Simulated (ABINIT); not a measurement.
Crystal: TlBr.

```
Tl Br
1.0
     3.98000    0.00000    0.00000
     0.00000    3.98000    0.00000
     0.00000    0.00000    3.98000
Tl Br
1 1
Direct
  0.00000 0.00000 0.00000
  0.50000 0.50000 0.50000
```

Program: ABINIT 10.8.3 (patched build). Alike in all runs: potentials or basis JTH PAW PBE v2.0; cell as given; smearing fermi-dirac 0.05 eV.

Order these runs on this cell by their pressure, lowest first.
A. level revPBE; spin SOC, no magnetisation; k mesh 7 × 7 × 7; cutoff (eV) 599; fine-grid cutoff 1197.3 eV
B. level r2SCAN; spin off; k mesh 9 × 9 × 9; cutoff (eV) 707; fine-grid cutoff 1306.15 eV
C. level SOGGA; spin SOC, no magnetisation; k mesh 7 × 7 × 7; cutoff (eV) 599; fine-grid cutoff 1197.3 eV

C (-1.8 GPa), B (0.1 GPa), A (2.5 GPa).

Caveats: the PAW data sets were made with another functional, which shifts forces and pressure a little.

Run times: 3 timed runs behind this (inputs of 2 atoms) took 2.8 to 4.6 min of wall time each, on one thread of Intel Xeon at 2.7 GHz. The hosts were shared with other jobs.
